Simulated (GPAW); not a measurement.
# MgS (Niningerite) in GPAW: the effect of target pressure

The system is MgS (Niningerite).

```
S Mg
1.0
     0.00000    2.60165    2.60165
     2.60165    0.00000    2.60165
     2.60165    2.60165    0.00000
S Mg
1 1
Cartesian
  2.6016 2.6016 2.6016
  0.0000 0.0000 0.0000
```

Alike in all runs:

- Program: GPAW 26.7.0
- Task: relaxation of cell and atoms
- Functional: PBEsol
- Potentials or basis: PAW data sets generated in the run's folder for this functional
- Cutoff: 800 eV
- Basis: pw
- k mesh: 9 × 9 × 9
- Occupations: fermi-dirac, width 0.05 eV
- Spin: no spin polarisation

Each run relaxes the cell or the atoms first.

```tsv
target pressure	target pressure	relaxed volume (Å³/atom)	gap on the mesh (eV)
0 GPa	-	17.40	2.87
2 GPa	2 GPa	16.97	2.92
5 GPa	5 GPa	16.45	2.98
10 GPa	10 GPa	15.71	3.07
20 GPa	20 GPa	?	?
30 GPa	30 GPa	13.75	3.31
```

Problem. What does the run with target pressure 20 GPa give?

Solution. Relaxed volume 14.58 Å³/atom; gap on the mesh 3.21 eV.

Worked out: In Murnaghan's law V^(-B') rises as a straight line in P. The other rows fit best with B' = 3.6, V0 = 17.39 Å³/atom and B0 = 81 GPa, which gives 14.58 Å³/atom at 20 GPa, against the run's 14.58. A parabola through the other rows of the gap on the mesh, of slope 0.0119 eV per GPa there, gives 3.22 eV, against the run's 3.21.

Caveats: the real-space grid changes only in steps as the cell moves; an odd mesh through Γ misses points on the zone boundary, where band edges often lie; the volume moved by over 15 % at a fixed basis, so the end points are rough (some runs).

Cost: 6 timed runs behind this (PBEsol cell relaxation; inputs of 2 atoms) took 39 to 68 s of wall time each (median 56 s), on one thread of Arm Neoverse V2. The hosts were shared with other jobs.
